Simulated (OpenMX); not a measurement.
# Zr (P6_3/mmc) in OpenMX: notebook

One crystal, Zr, is run at these levels: LDA, PBE; tasks: band structure, single point, equation of state, phonons.

All numbers are computed with OpenMX 3.8.5; they aren't measurements. Logs are shortened: lines on timing, memory, paths and dates and some standing lists are left out, and cuts for length are marked.

## (1) Starting point

It takes space group P6_3/mmc (No. 194, hexagonal). Conventional cell: a = 3.232 Å, b = 3.232 Å, c = 5.147 Å, α = 90.00°, β = 90.00°, γ = 120.00°. Zr (site symmetry -6m2) has 12 Zr at 3.18 to 3.23 Å as nearest neighbours.

## (2) Band structure, LDA

Contents of Zr.dat:

```
System.CurrrentDirectory             ./
System.Name                          Zr
DATA.PATH                            ./DFT_DATA13
level.of.stdout                      1
level.of.fileout                     0
Species.Number                       1
<Definition.of.Atomic.Species
  Zr  Zr7.0-s3p2d2           Zr_CA13
Definition.of.Atomic.Species>

Atoms.Number                         2
Atoms.SpeciesAndCoordinates.Unit     FRAC
<Atoms.SpeciesAndCoordinates
    1  Zr    0.6666666667    0.3333333333    0.7500000000   6.000  6.000
    2  Zr    0.3333333333    0.6666666667    0.2500000000   6.000  6.000
Atoms.SpeciesAndCoordinates>

Atoms.UnitVectors.Unit               Ang
<Atoms.UnitVectors
     3.2320000000    0.0000000000    0.0000000000
    -1.6160000000    2.7989941050    0.0000000000
     0.0000000000    0.0000000000    5.1470000000
Atoms.UnitVectors>

scf.XcType                           LDA
scf.SpinPolarization                 off
scf.ElectronicTemperature            580.226
scf.energycutoff                     400.0
scf.maxIter                          100
scf.EigenvalueSolver                 band
scf.Kgrid                            9 9 5
scf.Mixing.Type                      rmm-diisk
scf.Init.Mixing.Weight               0.05
scf.Min.Mixing.Weight                0.001
scf.Max.Mixing.Weight                0.3
scf.Mixing.History                   25
scf.Mixing.StartPulay                8
scf.criterion                        1.0e-8
scf.stress.tensor                    on
MD.Type                              nomd
Band.dispersion                      on
Band.Nkpath                          9
<Band.kpath
    8   0.000000  0.000000  0.000000    0.500000  0.000000  0.000000  G M
    5   0.500000  0.000000  0.000000    0.333333  0.333333  0.000000  M K
   10   0.333333  0.333333  0.000000    0.000000  0.000000  0.000000  K G
    5   0.000000  0.000000  0.000000    0.000000  0.000000  0.500000  G A
    8   0.000000  0.000000  0.500000    0.500000  0.000000  0.500000  A L
    5   0.500000  0.000000  0.500000    0.333333  0.333333  0.500000  L H
   10   0.333333  0.333333  0.500000    0.000000  0.000000  0.500000  H A
    5   0.500000  0.000000  0.500000    0.500000  0.000000  0.000000  L M
    5   0.333333  0.333333  0.000000    0.333333  0.333333  0.500000  K H
Band.kpath>
```

Potentials or basis: OpenMX 2013 LDA set, Zr7.0-s3p2d2, grid cutoff 400 Ry.

Launch:

```bash
$ openmx Zr.dat -nt 1 > Zr.std
```

Zr.out:

```text
Required cutoff energy (Ryd) for 3D-grids = 400.0000
      Used cutoff energy (Ryd) for 3D-grids = 432.1497, 432.1497, 414.0710
  Num. of grids of a-, b-, and c-axes = 35, 35, 63

  Num.Grid1.    35
  Num.Grid2.    35
  Num.Grid3.    63

  Cell_Volume =    314.212900326806 (Bohr^3)
  GridVol     =      0.004071433759 (Bohr^3)
  Cell vectors (bohr) of the grid cell (gtv)
    gtv_a =  0.174502697002,  0.000000000000,  0.000000000000
    gtv_b = -0.087251348501,  0.151123768631,  0.000000000000
    gtv_c =  0.000000000000,  0.000000000000,  0.154387613702
    |gtv_a| =  0.174502697002
    |gtv_b| =  0.174502697001
    |gtv_c| =  0.154387613702

***********************************************************

***********************************************************
                  SCF history at MD= 1
***********************************************************

   SCF=   1  NormRD=  1.000000000000  Uele= -24.074682117589
   SCF=   2  NormRD=  0.405746558786  Uele= -24.093697997746
   SCF=   3  NormRD=  0.379787228835  Uele= -24.111301401446
   SCF=   4  NormRD=  0.258769879737  Uele= -24.192819929148
   SCF=   5  NormRD=  0.177864373295  Uele= -24.243444738986
   SCF=   6  NormRD=  0.123234237035  Uele= -24.274891761430
   SCF=   7  NormRD=  0.085978460962  Uele= -24.294445653564
   SCF=   8  NormRD=  0.060335519479  Uele= -24.306623310487
   SCF=   9  NormRD=  0.002707307026  Uele= -24.327745617421
   SCF=  10  NormRD=  0.000256856707  Uele= -24.327184790008
   SCF=  11  NormRD=  0.000011770660  Uele= -24.327170185982
   SCF=  12  NormRD=  0.000002089513  Uele= -24.327168216682
   SCF=  13  NormRD=  0.000001676384  Uele= -24.327168283239
   SCF=  14  NormRD=  0.000000167907  Uele= -24.327168337322
   SCF=  15  NormRD=  0.000000647001  Uele= -24.327168374629
   SCF=  16  NormRD=  0.000000009030  Uele= -24.327168378117

***********************************************************
        Total energy (Hartree) at MD = 1
***********************************************************

  Uele.        -24.327168378117

  Ukin.         29.040231105997
  UH0.       -1083.583627388262
  UH1.           0.003748386883
  Una.         -53.091860535363
  Unl.          16.080040678779
  Uxc0.         -7.578137595055
  Uxc1.         -7.578137595055
  Ucore.      1009.808980848678
  Uhub.          0.000000000000
  Ucs.           0.000000000000
  Uzs.           0.000000000000
  Uzo.           0.000000000000
  Uef.           0.000000000000
  UvdW           0.000000000000
  Utot.        -96.898762093399

  Note:
[... 19 lines left out ...]
  (see also PRB 72, 045121(2005) for the energy contributions)

  Chemical potential (Hartree)      -0.204883215604

***********************************************************
           Eigenvalues (Hartree) of SCF KS-eq.
***********************************************************

   Chemical Potential (Hatree) =  -0.20488321560368
   Number of States            =  24.00000000000001
   Eigenvalues
              Up-spin           Down-spin

   kloop=0
   k1=  -0.44444 k2=  -0.44445 k3=  -0.40000

    1   -1.98560258769103  -1.98560258769103
    2   -1.98508820936720  -1.98508820936720
    3   -1.20279485804758  -1.20279485804758
    4   -1.20063521527701  -1.20063521527701
    5   -1.18340314151937  -1.18340314151937
    6   -1.18016403163885  -1.18016403163885
[... 12 lines left out ...]
   19    0.00666577181506   0.00666577181506
   20    0.02782102637774   0.02782102637774
   [... 18 higher levels ...]

   kloop=1
   k1=  -0.44444 k2=  -0.44445 k3=  -0.20000

    1   -1.98601620888799  -1.98601620888799
    2   -1.98466094987466  -1.98466094987466
    3   -1.20143247415994  -1.20143247415994
    4   -1.19599567342220  -1.19599567342220
    5   -1.18724438237275  -1.18724438237275
    6   -1.18200000922805  -1.18200000922805
[... 12 lines left out ...]
   19    0.01342071822017   0.01342071822017
   20    0.04573475834533   0.04573475834533
   [... 18 higher levels ...]

   [... 200 further k-points ...]

   kloop=202
   k1=   0.00000 k2=  -0.00000 k3=   0.00000

    1   -1.99185252157214  -1.99185252157214
    2   -1.98573656524180  -1.98573656524180
    3   -1.20676052338710  -1.20676052338710
    4   -1.17390912223200  -1.17390912223200
    5   -1.17390911592587  -1.17390911592587
    6   -1.16974162356186  -1.16974162356186
[... 12 lines left out ...]
   19   -0.04105198776796  -0.04105198776796
   20   -0.04105197176862  -0.04105197176862
   [... 18 higher levels ...]

***********************************************************
                   Mulliken populations
***********************************************************

  Total spin moment (muB)   0.000000000

                    Up spin      Down spin     Sum           Diff
      1   Zr      5.999999998  5.999999998  11.999999996   0.000000000
      2   Zr      6.000000002  6.000000002  12.000000004   0.000000000

 Sum of MulP: up   =    12.00000 down          =    12.00000
              total=    24.00000 ideal(neutral)=    24.00000

  Decomposed Mulliken populations

    1   Zr          Up spin      Down spin     Sum           Diff
            multiple
  s           0    0.998355678  0.998355678   1.996711355   0.000000000
   sum over m      0.998355678  0.998355678   1.996711355   0.000000000
  s           1    0.338818146  0.338818146   0.677636291   0.000000000
   sum over m      0.338818146  0.338818146   0.677636291   0.000000000
  s           2    0.008277683  0.008277683   0.016555366   0.000000000
   sum over m      0.008277683  0.008277683   0.016555366   0.000000000
   sum over m+mul  1.345451506  1.345451506   2.690903013   0.000000000
  px          0    1.000241656  1.000241656   2.000483311   0.000000000
  py          0    1.000241661  1.000241661   2.000483321   0.000000000
  pz          0    0.999748739  0.999748739   1.999497477   0.000000000
   sum over m      3.000232055  3.000232055   6.000464110   0.000000000
  px          1    0.110269929  0.110269929   0.220539858   0.000000000
  py          1    0.110270339  0.110270339   0.220540678   0.000000000
  pz          1    0.092975712  0.092975712   0.185951425   0.000000000
   sum over m      0.313515980  0.313515980   0.627031961   0.000000000
   sum over m+mul  3.313748035  3.313748035   6.627496071   0.000000000
  d3z^2-r^2   0    0.298589568  0.298589568   0.597179136   0.000000000
  dx^2-y^2    0    0.285420291  0.285420291   0.570840583   0.000000000
  dxy         0    0.285418714  0.285418714   0.570837427   0.000000000
  dxz         0    0.243171456  0.243171456   0.486342912   0.000000000
  dyz         0    0.243172762  0.243172762   0.486345525   0.000000000
   sum over m      1.355772791  1.355772791   2.711545582   0.000000000
  d3z^2-r^2   1   -0.004691474 -0.004691474  -0.009382948   0.000000000
  dx^2-y^2    1   -0.003080768 -0.003080768  -0.006161536   0.000000000
  dxy         1   -0.003080726 -0.003080726  -0.006161452   0.000000000
  dxz         1   -0.002059605 -0.002059605  -0.004119211   0.000000000
  dyz         1   -0.002059761 -0.002059761  -0.004119523   0.000000000
   sum over m     -0.014972335 -0.014972335  -0.029944669   0.000000000
   sum over m+mul  1.340800456  1.340800456   2.681600913   0.000000000

    2   Zr          Up spin      Down spin     Sum           Diff
            multiple
  s           0    0.998355678  0.998355678   1.996711355   0.000000000
   sum over m      0.998355678  0.998355678   1.996711355   0.000000000
  s           1    0.338818146  0.338818146   0.677636291   0.000000000
   sum over m      0.338818146  0.338818146   0.677636291   0.000000000
  s           2    0.008277683  0.008277683   0.016555366   0.000000000
   sum over m      0.008277683  0.008277683   0.016555366   0.000000000
   sum over m+mul  1.345451506  1.345451506   2.690903013   0.000000000
  px          0    1.000241656  1.000241656   2.000483311   0.000000000
  py          0    1.000241661  1.000241661   2.000483321   0.000000000
  pz          0    0.999748739  0.999748739   1.999497477   0.000000000
   sum over m      3.000232055  3.000232055   6.000464110   0.000000000
  px          1    0.110269929  0.110269929   0.220539859   0.000000000
  py          1    0.110270339  0.110270339   0.220540679   0.000000000
  pz          1    0.092975712  0.092975712   0.185951425   0.000000000
   sum over m      0.313515981  0.313515981   0.627031962   0.000000000
   sum over m+mul  3.313748036  3.313748036   6.627496072   0.000000000
  d3z^2-r^2   0    0.298589569  0.298589569   0.597179138   0.000000000
  dx^2-y^2    0    0.285420292  0.285420292   0.570840584   0.000000000
  dxy         0    0.285418714  0.285418714   0.570837429   0.000000000
  dxz         0    0.243171456  0.243171456   0.486342913   0.000000000
  dyz         0    0.243172763  0.243172763   0.486345526   0.000000000
   sum over m      1.355772795  1.355772795   2.711545589   0.000000000
  d3z^2-r^2   1   -0.004691474 -0.004691474  -0.009382948   0.000000000
  dx^2-y^2    1   -0.003080768 -0.003080768  -0.006161536   0.000000000
  dxy         1   -0.003080726 -0.003080726  -0.006161452   0.000000000
  dxz         1   -0.002059605 -0.002059605  -0.004119211   0.000000000
  dyz         1   -0.002059761 -0.002059761  -0.004119523   0.000000000
   sum over m     -0.014972335 -0.014972335  -0.029944670   0.000000000
   sum over m+mul  1.340800460  1.340800460   2.681600919   0.000000000

***********************************************************
       xyz-coordinates (Ang) and forces (Hartree/Bohr)
***********************************************************

<coordinates.forces
  2
    1    Zr     1.61600   0.93300   3.86025   0.000000000928 -0.000051033255  0.000108165752
    2    Zr    -0.00000   1.86600   1.28675  -0.000000000927  0.000051033255 -0.000108165752
coordinates.forces>

***********************************************************
       Fractional coordinates of the final structure
***********************************************************

     1     Zr     0.66666666670000   0.33333333330000   0.75000000000000
     2     Zr     0.33333333330000   0.66666666670000   0.25000000000000
```

It took 80 s on 1 thread of Intel Xeon 6975P-C (Granite Rapids), shared host; peak memory 0.64 GiB.

Results:

```
Free energy             : -2636.7666 eV
Pressure                : -5.1 GPa
Largest force           : 0.006 eV/Å
Band gap along the path : none (metal or under the smearing width)
```

Forces in eV/Å, atoms in the order of the input:
```
Zr   0.000 -0.003  0.006
Zr   0.000  0.003 -0.006
```

Levels at the corners of the path, in eV from the Fermi level:
| point | band 8 | band 9 | band 10 | band 11 | band 12 | band 13 | band 14 | band 15 | band 16 | band 17 |
| --- | --- | --- | --- | --- | --- | --- | --- | --- | --- | --- |
| Γ | -26.24 | -5.72 | -3.10 | 0.82 | 0.82 | 1.00 | 1.17 | 1.53 | 1.53 | 2.10 |
| M | -26.34 | -2.62 | -2.58 | -2.19 | -0.25 | 0.47 | 0.73 | 1.42 | 4.88 | 5.28 |
| K | -26.63 | -2.14 | -1.42 | -1.42 | -1.19 | 0.23 | 0.23 | 1.78 | 4.34 | 4.34 |
| Γ | -26.24 | -5.72 | -3.10 | 0.82 | 0.82 | 1.00 | 1.17 | 1.53 | 1.53 | 2.10 |
| A | -26.31 | -4.01 | -4.01 | 0.04 | 0.04 | 0.72 | 0.72 | 0.72 | 0.72 | 3.93 |
| L | -26.46 | -2.93 | -2.93 | -1.09 | -1.09 | 1.64 | 1.64 | 2.18 | 2.18 | 5.11 |
| H | -26.41 | -1.49 | -1.49 | -1.28 | -1.28 | -0.06 | -0.06 | 2.06 | 2.06 | 4.45 |
| A|L | -26.31 | -4.01 | -4.01 | 0.04 | 0.04 | 0.72 | 0.72 | 0.72 | 0.72 | 3.93 |
| M|K | -26.34 | -2.62 | -2.58 | -2.19 | -0.25 | 0.47 | 0.73 | 1.42 | 4.88 | 5.28 |
| H | -26.41 | -1.49 | -1.49 | -1.28 | -1.28 | -0.06 | -0.06 | 2.06 | 2.06 | 4.45 |

Caveat: the basis of atomic orbitals isn't converged, which shifts pressures, moduli and gaps.

(Part 1 of 2 ends here.)
